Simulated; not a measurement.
Ionic part of the dielectric constant of BN at 1 GPa, mode by mode

Computed with DFT PBEsol, scalar-relativistic, plane waves, PAW. Cutoff 420 eV, 12×12×12 k-points (Γ-centred), fixed occupations. No spin polarisation. Phonons by linear response, acoustic sum rule imposed.

The structure is trigonal, space group R3m (No. 160). Conventional cell: a = 2.502 Å, b = 2.502 Å, c = 9.868 Å, α = 90.00°, β = 90.00°, γ = 120.00°. Around B (site symmetry 3m) lie 3 N at 1.44 Å. Around N (site symmetry 3m) lie 3 B at 1.44 Å.

The crystal is built of layers and no dispersion correction was added, so the binding between them is poorly described, and with it their spacing and whatever depends on it.

The primitive cell has V = 17.83 Å³ and ε∞,yy = 4.861. Each polar mode adds Δε = (4.92064×10⁷/V)·S/ν² along y, with S its oscillator strength in e²/amu, ν in cm⁻¹ and V in Å³.

**Question.** From these modes, find each Δε and ε0,yy.
```json
{"ν (cm⁻¹)": "744.9", "S_yy (e²/amu)": "0.00023"}
{"ν (cm⁻¹)": "1367.8", "S_yy (e²/amu)": "1.193"}
```

**Answer.**
```json
{"ν (cm⁻¹)": "744.9", "Δε": "0.00"}
{"ν (cm⁻¹)": "1367.8", "Δε": "1.76"}
```

The sum is 1.761, so ε0,yy = 6.62; the run's tensor has 6.62.

**Question.** Where do the longitudinal modes lie for a wave vector along y?

**Answer.** At 745, 1596 cm⁻¹. The Lyddane–Sachs–Teller product Π(ν_LO/ν_TO)² = 1.36 matches ε0/ε∞ = 1.36.

This form isn't the usual stable structure of the compound.

Cost: 1 run of about 1.6 core-minutes, on AMD EPYC 7R43 (Zen 3) (shared hosts).